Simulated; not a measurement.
# AlGaN2: rattled cells

This session takes AlGaN2 and sets out to compute energies and forces of randomly disturbed cells.

Method: DFT LDA, scalar-relativistic, plane waves, PAW.

## Step 1: The structure to begin with

Symmetry: P3m1, No. 156, trigonal system. Conventional cell: a = 3.145 Å, b = 3.145 Å, c = 5.097 Å, α = 90.00°, β = 90.00°, γ = 120.00°. Al (site symmetry 3m) has 4 N at 1.89 to 1.90 Å as nearest neighbours. Ga (site symmetry 3m) is surrounded by 4 N at 1.93 to 1.96 Å. N (site symmetry 3m) is surrounded by 3 Al at 1.90 Å and 1 Ga at 1.96 Å. N (site symmetry 3m) has 1 Al at 1.89 Å and 3 Ga at 1.93 Å as nearest neighbours.

Structure file:

```
CELL_PARAMETERS angstrom
3.14528 0.00000 0.00000
-1.57264 2.72389 0.00000
0.00000 0.00000 5.09689
ATOMIC_POSITIONS crystal
Al 0.00000 0.00000 0.99926
Ga 0.66667 0.33333 0.49717
N 0.66667 0.33333 0.11180
N 0.00000 0.00000 0.62816
```

It goes back to an entry of the Materials Project, which need not be the stable form.

No relaxation comes first: the listed cell is the starting point.

## Step 2: Zero of energy

The reference gives a free energy of -4971.9035 eV, pressure -4.99 GPa, largest force 0.178 eV/Å and gap on the mesh 2.89 eV. It was computed beforehand with the settings of the runs below.

## Step 3: The scan: rattled cells

All atoms are moved at random with no net shift, in some cells together with a random strain.

## Step 4: Point rms move = 0.282 Å

File input.yaml:

```yaml
crystal:
  lattice:
    - [3.119963108, 0.0215402384, 0.0059625642]
    - [-1.5413271603, 2.7452470784, -0.0252758302]
    - [0.0096622656, -0.0417170838, 5.0525981954]
  atoms:
    - { symbol: Al, position: [-0.0101536938, 0.023166415, 1.0587457231] }
    - { symbol: Ga, position: [0.6829801903, 0.3493190133, 0.4759826745] }
    - { symbol: "N", position: [0.6078641237, 0.2081534965, 0.0772209155] }
    - { symbol: "N", position: [0.0526427131, 0.0860277419, 0.6244506969] }
basis:
  ecutwfc: 420
kpoints:
  mp_grid: { grid: [12, 12, 6] }
hamiltonian:
  xc: lda
scf:
  occupations: { method: gaussian, width: 0.05 }
output:
  forces: true
  stress: true
  eigenvalues: true
```

Started as:

```console
$ dft run input.yaml --threads 1 --pin off --max-ram 2560MiB --backend cpu --events-out ev --progress --plain --runs-dir out
```

## Step 5: rms move = 0.353 Å

File input.yaml:

```yaml
crystal:
  lattice:
    - [3.1352042402, 0.0082442304, -0.037625624]
    - [-1.560462407, 2.7093605731, -0.0285913905]
    - [-0.0609718835, -0.0887017346, 5.032389907]
  atoms:
    - { symbol: Al, position: [-0.0670044606, -0.0522287041, 0.9794664161] }
    - { symbol: Ga, position: [0.5632943602, 0.2252585112, 0.4991244185] }
    - { symbol: "N", position: [0.641155807, 0.3599930452, 0.1396201279] }
    - { symbol: "N", position: [0.1958876267, 0.1336438143, 0.6181890475] }
basis:
  ecutwfc: 420
kpoints:
  mp_grid: { grid: [12, 12, 6] }
hamiltonian:
  xc: lda
scf:
  occupations: { method: gaussian, width: 0.05 }
output:
  forces: true
  stress: true
  eigenvalues: true
  write_density: true
  write_potential: true
  elf: true
  volumetric_format: npy
```

## Step 6: At rms move = 0.200 Å

File input.yaml:

```yaml
crystal:
  lattice:
    - [3.1323022086, -0.0065035379, 0.0249800166]
    - [-1.5717833333, 2.70987924, -0.024781818]
    - [0.0404798246, -0.0230001726, 5.1604179552]
  atoms:
    - { symbol: Al, position: [-0.0371148731, -0.0594235727, 1.0126803866] }
    - { symbol: Ga, position: [0.7077476398, 0.3735575302, 0.5129492698] }
    - { symbol: "N", position: [0.7334637413, 0.3465744779, 0.1045465426] }
    - { symbol: "N", position: [-0.0707631746, 0.0059582312, 0.606223811] }
basis:
  ecutwfc: 420
kpoints:
  mp_grid: { grid: [12, 12, 6] }
hamiltonian:
  xc: lda
scf:
  occupations: { method: gaussian, width: 0.05 }
output:
  forces: true
  stress: true
  eigenvalues: true
```

## Step 7: rms move = 0.370 Å

File input.yaml:

```yaml
crystal:
  lattice:
    - [3.1452826441, 0.0, 0.0]
    - [-1.572641322, 2.7238946719, 0.0]
    - [0.0, 0.0, 5.09689373]
  atoms:
    - { symbol: Al, position: [-0.0657497343, 0.0324880037, 0.983696043] }
    - { symbol: Ga, position: [0.6744123528, 0.3115034287, 0.496702273] }
    - { symbol: "N", position: [0.6985687259, 0.2352839941, 0.0488224505] }
    - { symbol: "N", position: [0.026101989, 0.0873912403, 0.7071792435] }
basis:
  ecutwfc: 420
kpoints:
  mp_grid: { grid: [12, 12, 6] }
hamiltonian:
  xc: lda
scf:
  occupations: { method: gaussian, width: 0.05 }
output:
  forces: true
  stress: true
  eigenvalues: true
```

## Step 8: rms move = 0.463 Å

File input.yaml:

```yaml
crystal:
  lattice:
    - [3.1452826441, 0.0, 0.0]
    - [-1.572641322, 2.7238946719, 0.0]
    - [0.0, 0.0, 5.09689373]
  atoms:
    - { symbol: Al, position: [0.1226832287, 0.1901127796, 1.0404364353] }
    - { symbol: Ga, position: [0.6218926351, 0.3652946963, 0.4869459349] }
    - { symbol: "N", position: [0.6564612357, 0.16678385, 0.1554842064] }
    - { symbol: "N", position: [-0.0677037661, -0.0555246593, 0.5535334335] }
basis:
  ecutwfc: 420
kpoints:
  mp_grid: { grid: [12, 12, 6] }
hamiltonian:
  xc: lda
scf:
  occupations: { method: gaussian, width: 0.05 }
output:
  forces: true
  stress: true
  eigenvalues: true
```

(Steps that only read results are left out.)

What does the calculation give?

As calculated:

```
      quantity                                      value
costliest cell  3747.4 meV/atom at an rms move of 0.370 Å
```

In words: The cost runs from 386.9 to 3747.4 meV/atom. Energy over the square of the rms move lies between 5.9 and 27.7 eV/Å² per atom; a harmonic solid under isotropic random moves would keep it roughly constant, while strain and close contacts change it. The gap on the mesh stays between 0.74 and 2.89 eV. Where forces pass 15 eV/Å atoms stand far too close, the PAW spheres overlap strongly and those numbers are rough.

Cost: 5 of the runs behind this (LDA single point; inputs of 4 atoms) took 34 to 43 s of wall time each (median 38 s), on one thread of Intel Xeon Platinum 8259CL (Skylake/Cascade Lake). The hosts were shared with other jobs. The program was a development build.
